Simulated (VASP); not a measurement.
# Fe (Fmmm) in VASP: reference runs

How does Fe come out in PBE? The cell is run as given and disturbed.

Program: VASP 6.6.1. These are calculated values, not measurements. Logs are shortened: lines on timing, memory, paths and dates and some standing lists are left out, and cuts for length are marked.

### Step 1. Starting point

Symmetry: Fmmm, No. 69, orthorhombic system. Conventional cell: a = 2.997 Å, b = 3.883 Å, c = 3.930 Å, α = 90.00°, β = 90.00°, γ = 90.00°. Around Fe (site symmetry mmm) lie 12 Fe at 2.45 to 2.76 Å.

### Step 2. Single point, PBE, collinear spin, ferromagnetic start

INCAR reads:

```
PREC = Accurate ; ENCUT = 520
EDIFF = 1E-7 ; ISMEAR = -1
SIGMA = 0.05 ; LREAL = F
LASPH = T ; NELM = 100
ALGO = Normal ; ISIF = 2
LWAVE = F ; LCHARG = F
ISPIN = 2 ; MAGMOM = 3
LORBIT = 11 ; LMAXMIX = 4
GGA = PE ; NBANDS = 14
```

KPOINTS reads:

```
regular mesh
0
Gamma
  13 13 13
```

POSCAR reads:

```
Fe
1.0
    0.0000000000      1.9417396906      1.9651051623
    1.4984397099      0.0000000000      1.9651051623
    1.4984397099      1.9417396906      0.0000000000
Fe
1
Direct
    0.0000000000      0.0000000000      0.0000000000
```

Potentials or basis: VASP PAW PBE potentials, release 64 (Fe).

Launch:

```sh
$ cat potpaw_PBE.64/Fe/POTCAR > POTCAR
$ mpirun -np 1 vasp_std > vasp.out
```

OUTCAR:

```text
PREC = Accurate
   ENCUT = 520
   EDIFF = 1E-7
   ISMEAR = -1
   LREAL = F
   LASPH = T
   NELM = 100
   ISIF = 2
   ISPIN = 2
   LORBIT = 11
   GGA = PE

 ion  position               nearest neighbor table
   1  0.000  0.000  0.000-

  LATTYP: Found a face centered orthorhombic cell.
 ALAT       =     2.9968794198
 B/A-ratio  =     1.2958410524
 C/A-ratio  =     1.3114342535

  Lattice vectors:

 A1 = (   0.0000000000,   1.9417396906,   1.9651051623)
 A2 = (   1.4984397099,   0.0000000000,   1.9651051623)
 A3 = (   1.4984397099,   1.9417396906,   0.0000000000)

Analysis of symmetry for initial positions (statically):
=====================================================================
 Subroutine PRICEL returns:
 Original cell was already a primitive cell.

 Routine SETGRP: Setting up the symmetry group for a
 face centered orthorhombic supercell.

 Subroutine GETGRP returns: Found  8 space group operations
 (whereof  8 operations were pure point group operations)
 out of a pool of  8 trial point group operations.

The static configuration has the point symmetry D_2h.

Analysis of symmetry for dynamics (positions and initial velocities):
=====================================================================
 Subroutine PRICEL returns:
 Original cell was already a primitive cell.

 Routine SETGRP: Setting up the symmetry group for a
 face centered orthorhombic supercell.

 Subroutine GETGRP returns: Found  8 space group operations
 (whereof  8 operations were pure point group operations)
 out of a pool of  8 trial point group operations.

The dynamic configuration has the point symmetry D_2h.

Analysis of structural, dynamic, and magnetic symmetry:
=====================================================================
 Subroutine PRICEL returns:
 Original cell was already a primitive cell.

 Routine SETGRP: Setting up the symmetry group for a
 face centered orthorhombic supercell.

 Subroutine GETGRP returns: Found  8 space group operations
 (whereof  8 operations were pure point group operations)
 out of a pool of  8 trial point group operations.

The overall configuration has the point symmetry D_2h.

 Subroutine INISYM returns: Found  8 space group operations
 (whereof  8 operations are pure point group operations),
 and found     1 'primitive' translations

----------------------------------------------------------------------------------------

                                     Primitive cell

  volume of cell :      11.4353

  direct lattice vectors                    reciprocal lattice vectors
     0.000000000  1.941739691  1.965105162    -0.333680426  0.257501045  0.254439309
     1.498439710  0.000000000  1.965105162     0.333680426 -0.257501045  0.254439309
     1.498439710  1.941739691  0.000000000     0.333680426  0.257501045 -0.254439309

  length of vectors
[... 163 lines left out ...]

 k-point     1 :       0.0000    0.0000    0.0000
  band No.  band energies     occupation
      1      -2.6364      1.00000
      2       3.3339      1.00000
      3       3.4215      1.00000
      4       3.7472      1.00000
      5       4.4404      1.00000
      6       4.8240      1.00000
      7      29.6373      0.00000
      8      31.1135      0.00000
      9      31.3725      0.00000
     10      35.2880      0.00000
     11      36.3597      0.00000
     12      36.6131      0.00000
     13      37.1442      0.00000
     14      37.2354      0.00000
[... 651 lines left out ...]
      3       3.5903      1.00000
      4       4.7631      1.00000
      5       5.2571      0.99998
      6       7.1681      0.00000
      7      16.6087      0.00000
      8      19.9291      0.00000
      9      24.8852      0.00000
     10      30.0533      0.00000
     11      36.3093      0.00000
     12      38.5539      0.00000
     13      45.9650      0.00000
     14      47.8563      0.00000

 [... further k-points ...]

 spin component 2

 k-point     1 :       0.0000    0.0000    0.0000
  band No.  band energies     occupation
      1      -2.4715      1.00000
      2       5.1594      1.00000
      3       5.3097      0.99993
      4       5.8068      0.40987
      5       7.0699      0.00000
      6       7.6818      0.00000
      7      29.3510      0.00000
      8      30.8964      0.00000
      9      31.1949      0.00000
     10      35.6363      0.00000
     11      36.3743      0.00000
     12      37.6640      0.00000
     13      37.7776      0.00000
     14      37.8595      0.00000
[... 651 lines left out ...]
      3       4.9652      1.00000
      4       7.3293      0.00000
      5       7.8703      0.00000
      6       8.9175      0.00000
      7      17.5451      0.00000
      8      20.5224      0.00000
      9      25.3689      0.00000
     10      30.3692      0.00000
     11      36.7974      0.00000
     12      38.7766      0.00000
     13      46.2383      0.00000
     14      48.4543      0.00000

 [... further k-points ...]

------------------------ aborting loop because EDIFF is reached ----------------------------------------

 total charge

# of ion       s       p       d       tot
------------------------------------------
    1        0.485   0.535   6.237   7.256

 magnetization (x)

# of ion       s       p       d       tot
------------------------------------------
    1       -0.015  -0.055   2.264   2.194

  FORCE on cell =-STRESS in cart. coord.  units (eV):
  Direction    XX          YY          ZZ          XY          YZ          ZX
  --------------------------------------------------------------------------------------
  -------------------------------------------------------------------------------------
  Total       -0.4381267      0.1607238      0.0611134      0.0000000      0.0000000      0.0000000
  in kB      -61.3852762     22.5187694      8.5625006      0.0000000      0.0000000      0.0000000
  external PRESSURE =     -10.1013354 kB  Pullay stress =       0.0000000 kB

 VOLUME and BASIS-vectors are now :
 -----------------------------------------------------------------------------
  energy-cutoff  :      520.00
  volume of cell :       11.44
      direct lattice vectors                 reciprocal lattice vectors
     0.000000000  1.941739691  1.965105162    -0.333680426  0.257501045  0.254439309
     1.498439710  0.000000000  1.965105162     0.333680426 -0.257501045  0.254439309
     1.498439710  1.941739691  0.000000000     0.333680426  0.257501045 -0.254439309

 POSITION                                       TOTAL-FORCE (eV/Angst)
 -----------------------------------------------------------------------------------
      0.00000      0.00000      0.00000         0.000000      0.000000      0.000000
 -----------------------------------------------------------------------------------
    total drift:                                0.000000     -0.000000     -0.000000

  FREE ENERGIE OF THE ION-ELECTRON SYSTEM (eV)
  ---------------------------------------------------
  free  energy   TOTEN  =        -8.2259810508 eV

  energy  without entropy=       -8.2165230361  energy(sigma->0) =       -8.22125204

 total charge

# of ion       s       p       d       tot
------------------------------------------
    1        0.485   0.535   6.237   7.256

 magnetization (x)

# of ion       s       p       d       tot
------------------------------------------
    1       -0.015  -0.055   2.264   2.194
```

OSZICAR:

```text
N       E                     dE             d eps       ncg     rms          rms(c)
DAV:   1     0.217181005766E+02    0.21718E+02   -0.38133E+03 21048   0.698E+02
DAV:   2    -0.820448702294E+01   -0.29923E+02   -0.27404E+02 21056   0.128E+02
DAV:   3    -0.911116083083E+01   -0.90667E+00   -0.90024E+00 23204   0.231E+01
DAV:   4    -0.911414149071E+01   -0.29807E-02   -0.29804E-02 22310   0.120E+00
DAV:   5    -0.911415549162E+01   -0.14001E-04   -0.14001E-04 23378   0.844E-02    0.114E+01
DAV:   6    -0.830856230599E+01    0.80559E+00   -0.10106E+01 24392   0.367E+01    0.553E+00
DAV:   7    -0.824018527375E+01    0.68377E-01   -0.62736E-01 23744   0.883E+00    0.326E+00
DAV:   8    -0.823282795370E+01    0.73573E-02   -0.70069E-03 22920   0.495E-01    0.138E+00
DAV:   9    -0.822605281142E+01    0.67751E-02   -0.75695E-03 25976   0.436E-01    0.302E-01
DAV:  10    -0.822594602606E+01    0.10679E-03   -0.58821E-04 23456   0.295E-01    0.796E-02
DAV:  11    -0.822598233146E+01   -0.36305E-04   -0.18896E-04 22956   0.109E-01    0.394E-02
DAV:  12    -0.822598116634E+01    0.11651E-05   -0.50317E-06 22160   0.224E-02    0.160E-02
DAV:  13    -0.822598211759E+01   -0.95125E-06   -0.12355E-06 19602   0.962E-03    0.914E-03
DAV:  14    -0.822598095924E+01    0.11584E-05   -0.47370E-07 22266   0.660E-03    0.331E-03
DAV:  15    -0.822598105078E+01   -0.91547E-07   -0.66529E-08 10486   0.237E-03
   1 F= -.82259811E+01 E0= -.82212520E+01  d E =-.945801E-02  mag=     2.1957
```

stdout:

```text
POSCAR found type information on POSCAR Fe
 POSCAR found :  1 types and       1 ions
 scaLAPACK will be used
 LDA part: xc-table for (Slater+PW92), standard interpolation
 POSCAR, INCAR and KPOINTS ok, starting setup
 FFT: planning ... GRIDC
 FFT: planning ... GRID_SOFT
 FFT: planning ... GRID
 WAVECAR not read
 entering main loop
```

It took 93 s on 1 thread of Intel Xeon Platinum 8375C at 2.90GHz (Ice Lake), shared host; peak memory 0.19 GiB.

What came out:

| Quantity | Value |
| --- | --- |
| Free energy | -8.2260 eV |
| Pressure | -1.0 GPa |
| Band gap on the k mesh | none (metal or under the smearing width) |
| Net moment | 2.20 μB per cell |
| Site moments | Fe +2.19 μB |
| Valence electrons inside the program's atomic spheres | Fe 7.26 |

### Step 3. Single point, PBE, collinear spin, ferromagnetic start (cell strained at random at fixed volume)

INCAR reads:

```
ALGO = Normal
EDIFF = 1E-7
ENCUT = 520
GGA = PE
ISIF = 2
ISMEAR = -1
ISPIN = 2
LASPH = T
LCHARG = F
LMAXMIX = 4
LORBIT = 11
LREAL = F
LWAVE = F
MAGMOM = 3
NBANDS = 14
NELM = 100
PREC = Accurate
SIGMA = 0.05
```

KPOINTS reads:

```
k-points
0
Gamma
  13 13 13
```

POSCAR reads:

```
Fe
1.0
    0.0226590000      1.9506370000      1.9837110000
    1.5405890000      0.0377440000      1.9636940000
    1.5343760000      1.9255840000      0.0420320000
Fe
1
Direct
    0.0014630000     -0.0106580000      0.0032310000
```

Potentials or basis: VASP PAW PBE potentials, release 64 (Fe).

Launch:

```sh
$ cat potpaw_PBE.64/Fe/POTCAR > POTCAR
$ mpirun -np 1 vasp_std > vasp.out
```

Wall time 5.5 min (1 thread of Intel Xeon Platinum 8375C at 2.90GHz (Ice Lake), shared host); peak memory 0.37 GiB.

Results (log left out):

- Free energy: -8.2109 eV
- Pressure: 0.0 GPa
- Band gap on the k mesh: none (metal or under the smearing width)
- Net moment: 2.22 μB per cell
- Site moments: Fe +2.22 μB
- Valence electrons inside the program's atomic spheres: Fe 7.26

Stress tensor (GPa, compression positive):
```
-6.53 -0.86 -1.05
-0.86  4.31 -2.64
-1.05 -2.64  2.09
```

Levels at points of the mesh, in eV from the Fermi level:
Spin up:
```
           k point  band 2  band 3  band 4  band 5  band 6  band 7  band 8  band 9
(0.00, 0.00, 0.00)   -2.56   -2.33   -1.96   -1.46   -0.94   23.46   25.09   26.13
```
Spin down:
```
           k point  band 1  band 2  band 3  band 4  band 5  band 6  band 7  band 8
(0.00, 0.00, 0.00)   -8.26   -0.75   -0.41    0.20    1.13    1.97   23.19   24.94
```
